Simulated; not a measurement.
Runs of the program on TiSe. Symmetry: P6_3/mmc, No. 194, hexagonal system. Conventional cell: a = 3.559 Å, b = 3.559 Å, c = 6.220 Å, α = 90.00°, β = 90.00°, γ = 120.00°. Se (site symmetry -6m2) has 6 Ti at 2.58 Å as nearest neighbours. Around Ti (site symmetry -3m) lie 6 Se at 2.58 Å.

```tsv
task	level	U	cell	k mesh	smearing	points for each segment of the path	hubbard projectors	double counting	mesh quality	gap on the mesh (eV)	pressure (GPa)	relaxed volume (Å³/atom)
phonons	PBEsol	-	as given	8 × 8 × 4	fermi-dirac 0.05 eV	-	-	-	not flagged	none	-	-
relaxation of cell and atoms	LDA	-	relaxed	9 × 9 × 5	fermi-dirac 0.05 eV	-	-	-	not flagged	none	0.0	(a)
relaxation of cell and atoms	PBEsol	-	relaxed	9 × 9 × 5	fermi-dirac 0.05 eV	-	-	-	not flagged	none	0.0	(b)
single point	B3LYP	-	cell strained at random at fixed volume	5 × 5 × 3	gaussian 0.01 eV	-	-	-	coarse	none	-	-
single point	B3LYP	-	as given	5 × 5 × 3	fermi-dirac 0.05 eV	-	-	-	coarse	none	-	-
band structure	LDA	-	as given	9 × 9 × 5	fermi-dirac 0.05 eV	14	-	-	not flagged	none	-4.0	-
relaxation of cell and atoms	PBEsol+U	Ti d U = 3 eV	relaxed	9 × 9 × 5	fermi-dirac 0.05 eV	-	ortho-atomic (the default)	fll (the default)	not flagged	none	0.0	16.94
relaxation of cell and atoms	BLYP+D4	-	relaxed	9 × 9 × 5	fermi-dirac 0.05 eV	-	-	-	not flagged	none	0.0	17.35
```

Alike in all rows: potentials or basis built-in PAW; no spin polarisation; cutoff (eV) 420.

Q: Fill in the values left out.

A: (a) 16.07; (b) 16.49.

Caveats: some runs use coarse meshes; the PAW data sets come from PBE, with cores solved anew for the run's functional, which leaves a small shift of forces and pressure; the plane-wave basis is chosen anew once the cell has moved, so the energies of steps on either side of that aren't comparable (some runs); the potentials were made for another functional, which shifts forces and pressure (some runs); U without spin polarisation on a metal has little footing (some runs); pairwise dispersion overbinds metals, which lowers pressure and volume (some runs).

A k mesh can miss the band edges, and the runs leave out spin-orbit coupling on Se.

A gap of «none» marks a metal or a gap under the smearing width.

Not every run made on this cell is shown here.

Wall time of the runs: LDA band structure (4 atoms), 4 s on 2 threads; PBEsol cell relaxation (4 atoms), 20 s on 2 threads; PBEsol phonon run, 23 s on 2 threads; BLYP+D4 cell relaxation (4 atoms), 29 s on one thread; LDA cell relaxation (4 atoms), 30 s on one thread; PBEsol+U cell relaxation (4 atoms), 48 s on 2 threads; B3LYP single point (2 runs, 4 atoms), 46 s to 4.8 min each on 2 threads. They ran on various AMD EPYC and Intel Xeon processors. Launch command of the longest: `dft run input.yaml --threads 2 --pin off --max-ram 5632MiB --backend cpu --events-out ev --progress --plain --runs-dir out`. Each time covers all that its run computed. The hosts were shared, and the program was a development build.
